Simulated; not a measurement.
# Structure relaxation of BaF2

Computed with DFT PBE, scalar-relativistic, plane waves, PAW. Cutoff 420 eV, Γ-centred k mesh, Gaussian smearing, no spin polarisation in the final step.

The start is a database structure of BaF2, space group Pnma (No. 62).

```yaml
crystal:
  lattice:
    - [6.71353, 0.00000, 0.00000]
    - [0.00000, 4.05261, 0.00000]
    - [0.00000, 0.00000, 7.97851]
  atoms:
    - { symbol: Ba, position: [0.24916, 0.75000, 0.11679] }
    - { symbol: Ba, position: [0.25084, 0.25000, 0.61679] }
    - { symbol: Ba, position: [0.75084, 0.25000, 0.88321] }
    - { symbol: Ba, position: [0.74916, 0.75000, 0.38321] }
    - { symbol: F, position: [0.03041, 0.25000, 0.32959] }
    - { symbol: F, position: [0.64232, 0.25000, 0.56931] }
    - { symbol: F, position: [0.96959, 0.75000, 0.67041] }
    - { symbol: F, position: [0.35768, 0.75000, 0.43069] }
    - { symbol: F, position: [0.46959, 0.75000, 0.82959] }
    - { symbol: F, position: [0.85768, 0.75000, 0.06931] }
    - { symbol: F, position: [0.14232, 0.25000, 0.93069] }
    - { symbol: F, position: [0.53041, 0.25000, 0.17041] }
```

Steps on the 4×6×4 mesh (12 atoms). 6 of 8 steps are shown, and the free energy counts from the last. Trial steps that were taken back and renewals of the plane-wave basis can be among the rows.

| step | ΔF (meV/atom) | V (Å³/atom) | P (GPa) | largest force component (eV/Å) |
| --- | --- | --- | --- | --- |
| 1 | 2.7 | 18.09 | 1.02 | 0.067 |
| 2 | 7.5 | 18.99 | -1.49 | 0.231 |
| 3 | 1.7 | 18.50 | -0.18 | 0.036 |
| 4 | 1.4 | 18.49 | 0.12 | 0.018 |
| 6 | 0.0 | 18.51 | 0.15 | 0.003 |
| 8 | 0.0 | 18.57 | 0.01 | 0.002 |

A final relaxation ran on a 4×6×4 mesh. The relaxed crystal, Pnma (No. 62):

```cif
data_structure
_symmetry_space_group_name_H-M 'Pnma'
_symmetry_Int_Tables_number 62
_cell_length_a 6.7896
_cell_length_b 4.1076
_cell_length_c 7.9882
_cell_angle_alpha 90.000
_cell_angle_beta 90.000
_cell_angle_gamma 90.000
_cell_volume 222.78
loop_
_atom_site_label
_atom_site_type_symbol
_atom_site_symmetry_multiplicity
_atom_site_Wyckoff_symbol
_atom_site_fract_x
_atom_site_fract_y
_atom_site_fract_z
_atom_site_occupancy
Ba1 Ba 4 c 0.25013 0.75000 0.11078 1
F1 F 4 c 0.02262 0.25000 0.33643 1
F2 F 4 c 0.64083 0.25000 0.57281 1
```

```yaml
Volume_per_atom: 18.57 Å³
Density: 5.23 g/cm³
Energy_over_the_elements: -3.853 eV/atom
Gap_on_the_4×6×4_mesh: 6.96 eV
```

The zero of energy is the elements' standard structures at the same level (F₂ as a molecule); no fitted shifts are applied.

The final run used a 4×6×4 mesh on its 12-atom cell and 0.02 eV smearing.

A structure relaxed within its symmetry needn't be a true minimum.

Cost: 2 runs of about 4.4 core-minutes in all, on Intel Xeon Platinum 8488C (Sapphire Rapids) (shared hosts).